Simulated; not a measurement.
Method: DFT PBE, scalar-relativistic, plane waves, PAW. All cells share a 420 eV cutoff and Γ-centred k meshes spaced at most about 0.3 Å⁻¹ (about 0.25 or finer for metals, 2π included). No spin polarisation.

All energies are static (0 K, no zero-point motion).

Question: Order these relaxed structures of SnSe₂ by energy, lowest first, with the energy over the lowest of them.
A.

```cif
data_structure
_symmetry_space_group_name_H-M 'P6/mmm'
_symmetry_Int_Tables_number 191
_cell_length_a 4.8229
_cell_length_b 4.8229
_cell_length_c 3.7333
_cell_angle_alpha 90.000
_cell_angle_beta 90.000
_cell_angle_gamma 120.000
_cell_volume 75.20
loop_
_atom_site_label
_atom_site_type_symbol
_atom_site_symmetry_multiplicity
_atom_site_Wyckoff_symbol
_atom_site_fract_x
_atom_site_fract_y
_atom_site_fract_z
_atom_site_occupancy
Sn1 Sn 1 a 0.00000 0.00000 0.00000 1
Se1 Se 2 d 0.33333 0.66667 0.50000 1
```

B.

```cif
data_structure
_symmetry_space_group_name_H-M 'P-3m1'
_symmetry_Int_Tables_number 164
_cell_length_a 3.8717
_cell_length_b 3.8717
_cell_length_c 6.9881
_cell_angle_alpha 90.000
_cell_angle_beta 90.000
_cell_angle_gamma 120.000
_cell_volume 90.72
loop_
_atom_site_label
_atom_site_type_symbol
_atom_site_symmetry_multiplicity
_atom_site_Wyckoff_symbol
_atom_site_fract_x
_atom_site_fract_y
_atom_site_fract_z
_atom_site_occupancy
Sn1 Sn 1 a 0.00000 0.00000 0.00000 1
Se1 Se 2 d 0.33333 0.66667 0.22815 1
```

C.

```cif
data_structure
_symmetry_space_group_name_H-M 'P4/mmm'
_symmetry_Int_Tables_number 123
_cell_length_a 2.8919
_cell_length_b 2.8919
_cell_length_c 9.4696
_cell_angle_alpha 90.000
_cell_angle_beta 90.000
_cell_angle_gamma 90.000
_cell_volume 79.20
loop_
_atom_site_label
_atom_site_type_symbol
_atom_site_symmetry_multiplicity
_atom_site_Wyckoff_symbol
_atom_site_fract_x
_atom_site_fract_y
_atom_site_fract_z
_atom_site_occupancy
Sn1 Sn 1 a 0.00000 0.00000 0.00000 1
Se1 Se 2 g 0.00000 0.00000 0.69443 1
```

D.

```cif
data_structure
_symmetry_space_group_name_H-M 'Fmmm'
_symmetry_Int_Tables_number 69
_cell_length_a 3.8865
_cell_length_b 7.9796
_cell_length_c 11.9292
_cell_angle_alpha 90.000
_cell_angle_beta 90.000
_cell_angle_gamma 90.000
_cell_volume 369.95
loop_
_atom_site_label
_atom_site_type_symbol
_atom_site_symmetry_multiplicity
_atom_site_Wyckoff_symbol
_atom_site_fract_x
_atom_site_fract_y
_atom_site_fract_z
_atom_site_occupancy
Sn1 Sn 4 a 0.00000 0.00000 0.00000 1
Se1 Se 8 i 0.50000 0.00000 0.84165 1
```

Answer: B (0 meV/atom), D (354 meV/atom), C (400 meV/atom), A (486 meV/atom). Forms: B cadmium iodide type, P-3m1; D Fmmm; C P4/mmm; A P6/mmm. Counting Se atoms around Sn (those within 1.25 times the shortest such distance or 1.15 times the sum of covalent radii; the shortest distance is added where it is long for a bond): B has Sn 6; D has Sn 4; C has Sn 2; A has Sn 12 from 3.4 Å. Origin: A, C and D, invented; B, reached from a cell as deposited in COD, among other starts.

No dispersion correction is applied, so the spacing and binding between layers, chains or molecules are poorly described (P-3m1, Fmmm, P4/mmm), and this can change margins and order among such cells. Cells relaxed within their symmetry can be saddle points. Some candidate types were left out of the draw beforehand, so a known form may be missing.
